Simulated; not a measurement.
# Zinc, hcp under PBE: how the plane-wave cutoff moves the result

How high must the plane-wave cutoff be for energy and pressure to settle? The geometry was relaxed under PBE beforehand and stays fixed; 9 values are run, from 150 to 800 eV. Wanted are the values from which on the energy stays within 10 and 1 meV/atom, and the pressure within 0.5 GPa, of the last run. Within the series other settings stay, but some runs also write fields, which adds to their time. Spin polarisation is left out.

Computed with an electronic-structure code (DFT PBE, plane waves with PAW, scalar-relativistic, unless a step says otherwise).

**What is known from experiment.**

Zinc: structure, compression and core levels

Zinc is a hexagonal close-packed metal whose cell is stretched along $c$, so that bonding within the basal layers is stronger than between them. The anisotropy shows in the linear thermal expansion at 6.2 GPa, $15\times10^{-6}$ K$^{-1}$ along $a$ and $65\times10^{-6}$ K$^{-1}$ along $c$, from synchrotron diffraction on foil in a diamond-anvil cell with NaCl as medium [1]; the source finds both close to ambient-pressure values [1].

Compression reduces $c/a$. At room temperature the ratio falls to $\sqrt{3}$ near 10 GPa; at 600 K this takes 10.4 GPa [1]. This is the proposed isomorphic change from hcp to hcp′, with no discernible jump in volume [1]. A third-order Birch-Murnaghan fit to room-temperature data spanning both regimes gives $V_0 = 30.6 \pm 0.1$ Å$^3$ for the two-atom cell, $B_0 = 63 \pm 2$ GPa and $B_0' = 5.6 \pm 0.4$ [1]. Thermal expansion makes this volume roughly 2% larger than that of a static lattice, and the bulk modulus correspondingly lower.

Photoemission puts the Zn $2p_{3/2}$ level of a sputtered zinc film at 1021.8 eV [2]. The L$_3$ absorption edge of a 309 nm evaporated film, read at half the slope, lies at 1021.0 eV [4]. The L$_2$ edge from the same spectrum, 1048.0 eV [4], is doubtful: it implies a $2p$ splitting of 27.0 eV, against the usual 23 eV or so.

For ten monolayers of zinc on n-type GaP(100) at 298 K, the $3d$ peak lies at $-10.6 \pm 0.1$ eV relative to the Fermi level, with its spin-orbit components unresolved [3]; this describes a supported overlayer, not bulk zinc.

Sources

[1] "High-pressure high-temperature phase diagram of zinc" (2018, arXiv:1806.09412)
[2] "Zn1−xTex Ovonic Threshold Switching Device Performance and its Correlation to Material Parameters" (2018, doi:10.1038/s41598-018-30207-0)
[3] "Ultrafast time-resolved extreme ultraviolet (XUV) photoelectron spectroscopy of hole transfer in a Zn/n-GaP Schottky junction" (2018, doi:10.1063/1.5046776)
[4] "Demonstration of Near Edge X-ray Absorption Fine Structure Spectroscopy of Transition Metals Using Xe/He Double Stream Gas Puff Target Soft X-ray Source" (2021, doi:10.3390/ma14237337)

The runs below aren't set against these values.

### Step 1. Starting point

The structure is hexagonal, space group P6_3/mmc (No. 194). Conventional cell: a = 2.656 Å, b = 2.656 Å, c = 4.962 Å, α = 90.00°, β = 90.00°, γ = 120.00°. Zn (site symmetry -6m2) has 12 Zn at 2.66 to 2.92 Å as nearest neighbours.

As a file:

```xyz
2
Lattice="2.6556 0.0000 0.0000 -1.3278 2.2998 0.0000 0.0000 0.0000 4.9625" Properties=species:S:1:pos:R:3 pbc="T T T"
Zn    0.0000    1.5332    1.2406
Zn    1.3278    0.7666    3.7218
```

### Step 2. A run at the usual settings, for scale

The input, input.yaml:

```yaml
crystal:
  lattice:
    - [2.6556370042, 0.0, 0.0]
    - [-1.3278185021, 2.2998491089, 0.0]
    - [0.0, 0.0, 4.962461604]
  atoms:
    - { symbol: Zn, position: [0.3333333333, 0.6666666667, 0.25] }
    - { symbol: Zn, position: [0.6666666667, 0.3333333333, 0.75] }
hamiltonian:
  xc: pbe
  pseudopotentials:
    kind: paw
    paw:
      Zn: "pseudopotentials/Zn.paw"
basis:
  ecutwfc: 420
  fft_grid_basis: typed
kpoints:
  mp_grid: { grid: [22, 22, 11], shift: [0, 0, 0] }
magnetization:
  spin_polarized: false
scf:
  occupations: { method: fermi_dirac, width: 0.1 }
  lower_state_search: "off"
output:
  stress: true
  write_density: true
  write_potential: true
  elf: true
  volumetric_format: npy
```

Run with:

```sh
dft run input.yaml --threads 1 --pin off --max-ram 3584MiB --backend cpu --events-out ev --progress --plain --runs-dir out
```

The program printed, cut to the lines that bear on the results:

```text
[...]
Pseudopotentials: kind: paw
Pseudopotential: Zn, paw, valence charge 12, recommended cutoff 420 eV (normal), <dir>
Functional definition: PBE
[...]
Crystal: 2 atoms, lattice volume = 30.309 Å³
Basis set: ecut = 420 eV, 623 PW (Γ)
Bands: 16, of which v1, the nominal top of the filled ones, is band 12 counted from 1 (11 counted from 0)
Symmetry: 24 space group operations
Space group: P63/mmc (ITA 194), of the structure as read, at distance tolerance 3.1e-5 Å
k-points: 312 of 5324
[...]
SCF iter   1: F=—  HF=-6638.067477 eV  |F-HF|=—  |Δ(HF+E_count)|=         —  Δρ=1.02e-3  dr2=1.81e-4  ethr=1.77e-3  ⟨swp⟩=5.1  Hψ=24703  notcnv=0
[...]
SCF iter   6: F=-6638.067729 eV  HF=-6638.067729 eV  |F-HF|=1.24e-8  |Δ(HF+E_count)|=   1.65e-8  Δρ=8.70e-6  dr2=1.21e-8  ethr=2.71e-11  ⟨swp⟩=5.6  Hψ=31237  notcnv=0
[...]
SCF converged after 6 iterations
Free energy (F): -6638.067729 eV
[...]
E sigma→0 (E₀):  -6638.060557 eV
Entropy (-TS):   -0.014344 eV (-7.172 meV/atom)
Fermi energy:    11.071041 eV
[...]
--- Stress (GPa, compression-positive) ---
       -0.009421       0.000000       0.000000
        0.000000      -0.009421       0.000000
        0.000000       0.000000       0.312992
  P = ⅓ Tr σ = 0.0981 GPa (0.981 kbar)
--- Band table (eV; the first three rows and the last of 312) ---
  k-point 0: bands = ["0.6678", "2.4826", "3.1924", "3.4348", "3.4348", "3.4837", "3.4837", "3.8225", "3.8225", "4.0257", "4.0257", "7.4169", "7.9974", "24.4478", "28.0548", "28.6343"]
[...]
```

Run time: 14 s. Hardware: 1 thread of Intel Xeon Platinum 8259CL at 2.50GHz (Skylake/Cascade Lake), shared host; peak memory 0.59 GiB.

### Step 3. Run at 150 eV

The run at 150 eV.

input.yaml, as its differences from that of step 2:

```diff
@@ -15,6 +15,6 @@
 basis:
-  ecutwfc: 420
+  ecutwfc: 150
   fft_grid_basis: typed
 kpoints:
-  mp_grid: { grid: [22, 22, 11], shift: [0, 0, 0] }
+  mp_grid: { grid: [14, 14, 7], shift: [0, 0, 0] }
 magnetization:
@@ -26,5 +26 @@
   stress: true
-  write_density: true
-  write_potential: true
-  elf: true
-  volumetric_format: npy
```

Run with:

```sh
dft run input.yaml --threads 1 --pin off --max-ram 3584MiB --backend cpu --events-out ev --progress --plain --runs-dir out
```

The program printed, cut to the lines that bear on the results:

```text
Warning: basis.ecutwfc = 150 eV is below the records' recommended 420 eV, and the density's cutoff is lower with it unless basis.ecutrho_ratio is high enough to keep the records' density cutoff: compare with a run at a higher cutoff
Warning: basis.ecutrho_ratio 4 (ecutrho = 600 eV, dense FFT grid 12×12×20): the grid does not resolve the core-correction charge of Zn (measure 0.83 e/Å^2.5); warned from 0.08. The energy and each atom's force then go with where the atoms sit on the grid: on a 12-atom cubic HfO2 cell [...]
Pseudopotentials: kind: paw
Pseudopotential: Zn, paw, valence charge 12, recommended cutoff 420 eV (normal), <dir>
Functional definition: PBE
[...]
Crystal: 2 atoms, lattice volume = 30.309 Å³
Basis set: ecut = 150 eV, 135 PW (Γ)
Bands: 16, of which v1, the nominal top of the filled ones, is band 12 counted from 1 (11 counted from 0)
Symmetry: 24 space group operations
Space group: P63/mmc (ITA 194), of the structure as read, at distance tolerance 3.1e-5 Å
k-points: 96 of 1372
[...]
SCF iter   1: F=—  HF=-6596.258100 eV  |F-HF|=—  |Δ(HF+E_count)|=         —  Δρ=3.69e-1  dr2=1.99e1  ethr=1.77e-3  ⟨swp⟩=3.1  Hψ=5943  notcnv=0
[...]
SCF iter   9: F=-6576.351397 eV  HF=-6576.351397 eV  |F-HF|=5.46e-12  |Δ(HF+E_count)|=   1.24e-9  Δρ=2.41e-7  dr2=9.75e-12  ethr=1.11e-11  ⟨swp⟩=1.0  Hψ=4629  notcnv=0
[...]
SCF converged after 9 iterations
Free energy (F): -6576.351397 eV
[...]
E sigma→0 (E₀):  -6576.340918 eV
Entropy (-TS):   -0.020958 eV (-10.479 meV/atom)
Fermi energy:    10.577041 eV
[...]
--- Stress (GPa, compression-positive) ---
       37.590631       0.000000       0.000000
        0.000000      37.590631       0.000000
        0.000000       0.000000     -11.930310
  P = ⅓ Tr σ = 21.0837 GPa (210.837 kbar)
```

Run time: 2.3 s. Hardware: 1 thread of Intel Xeon Platinum 8259CL at 2.50GHz (Skylake/Cascade Lake), shared host; peak memory 0.45 GiB.

### Step 4. Run at 200 eV

The run at 200 eV.

input.yaml, as its differences from that of step 3:

```diff
@@ -15,3 +15,3 @@
 basis:
-  ecutwfc: 150
+  ecutwfc: 200
   fft_grid_basis: typed
```

Run with:

```sh
dft run input.yaml --threads 1 --pin off --max-ram 3584MiB --backend cpu --events-out ev --progress --plain --runs-dir out
```

The program printed, cut to the lines that bear on the results:

```text
Warning: basis.ecutwfc = 200 eV is below the records' recommended 420 eV, and the density's cutoff is lower with it unless basis.ecutrho_ratio is high enough to keep the records' density cutoff: compare with a run at a higher cutoff
Warning: basis.ecutrho_ratio 4 (ecutrho = 800 eV, dense FFT grid 15×15×24): the grid does not resolve the core-correction charge of Zn (measure 0.09 e/Å^2.5); warned from 0.08. The energy and each atom's force then go with where the atoms sit on the grid: on a 12-atom cubic HfO2 cell [...]
Pseudopotentials: kind: paw
Pseudopotential: Zn, paw, valence charge 12, recommended cutoff 420 eV (normal), <dir>
Functional definition: PBE
[...]
Crystal: 2 atoms, lattice volume = 30.309 Å³
Basis set: ecut = 200 eV, 185 PW (Γ)
Bands: 16, of which v1, the nominal top of the filled ones, is band 12 counted from 1 (11 counted from 0)
Symmetry: 24 space group operations
Space group: P63/mmc (ITA 194), of the structure as read, at distance tolerance 3.1e-5 Å
k-points: 96 of 1372
[...]
SCF iter   1: F=—  HF=-6627.817797 eV  |F-HF|=—  |Δ(HF+E_count)|=         —  Δρ=1.02e-1  dr2=1.41e0  ethr=1.77e-3  ⟨swp⟩=3.6  Hψ=6216  notcnv=0
[...]
SCF iter   6: F=-6624.831383 eV  HF=-6624.831383 eV  |F-HF|=1.17e-9  |Δ(HF+E_count)|=   2.90e-7  Δρ=3.01e-6  dr2=2.68e-9  ethr=4.17e-10  ⟨swp⟩=4.0  Hψ=5296  notcnv=0
[...]
SCF converged after 6 iterations
Free energy (F): -6624.831383 eV
[...]
E sigma→0 (E₀):  -6624.821996 eV
Entropy (-TS):   -0.018773 eV (-9.387 meV/atom)
Fermi energy:    10.837687 eV
[...]
--- Stress (GPa, compression-positive) ---
       -0.904010       0.000000       0.000000
       -0.000000      -0.904010       0.000000
        0.000000       0.000000      -3.946029
  P = ⅓ Tr σ = -1.9180 GPa (-19.180 kbar)
```

It took 1.3 s on 1 thread of Intel Xeon Platinum 8259CL at 2.50GHz (Skylake/Cascade Lake), shared host; peak memory 0.46 GiB.

### Step 5. Run at 250 eV

The run at 250 eV.

input.yaml, as its differences from that of step 4:

```diff
@@ -15,3 +15,3 @@
 basis:
-  ecutwfc: 200
+  ecutwfc: 250
   fft_grid_basis: typed
```

Run with:

```sh
dft run input.yaml --threads 1 --pin off --max-ram 3584MiB --backend cpu --events-out ev --progress --plain --runs-dir out
```

The program printed, cut to the lines that bear on the results:

```text
Warning: basis.ecutwfc = 250 eV is below the records' recommended 420 eV, and the density's cutoff is lower with it unless basis.ecutrho_ratio is high enough to keep the records' density cutoff: compare with a run at a higher cutoff
[...]
Pseudopotentials: kind: paw
Pseudopotential: Zn, paw, valence charge 12, recommended cutoff 420 eV (normal), <dir>
Functional definition: PBE
[...]
Crystal: 2 atoms, lattice volume = 30.309 Å³
Basis set: ecut = 250 eV, 271 PW (Γ)
Bands: 16, of which v1, the nominal top of the filled ones, is band 12 counted from 1 (11 counted from 0)
Symmetry: 24 space group operations
Space group: P63/mmc (ITA 194), of the structure as read, at distance tolerance 3.1e-5 Å
k-points: 96 of 1372
[...]
SCF iter   1: F=—  HF=-6636.064740 eV  |F-HF|=—  |Δ(HF+E_count)|=         —  Δρ=2.15e-2  dr2=5.98e-2  ethr=1.77e-3  ⟨swp⟩=3.8  Hψ=6705  notcnv=0
[...]
SCF iter   6: F=-6635.764014 eV  HF=-6635.764014 eV  |F-HF|=1.01e-9  |Δ(HF+E_count)|=   2.87e-6  Δρ=3.53e-6  dr2=1.64e-9  ethr=4.17e-10  ⟨swp⟩=3.0  Hψ=6645  notcnv=0
[...]
SCF converged after 6 iterations
Free energy (F): -6635.764014 eV
[...]
E sigma→0 (E₀):  -6635.755319 eV
Entropy (-TS):   -0.017390 eV (-8.695 meV/atom)
Fermi energy:    11.037051 eV
[...]
--- Stress (GPa, compression-positive) ---
        3.982727       0.000000       0.000000
       -0.000000       3.982727       0.000000
        0.000000       0.000000       4.511989
  P = ⅓ Tr σ = 4.1591 GPa (41.591 kbar)
```

Wall time 2 s (1 thread of Intel Xeon Platinum 8259CL at 2.50GHz (Skylake/Cascade Lake), shared host); peak memory 0.47 GiB.

(Part 1 of 2 ends here.)
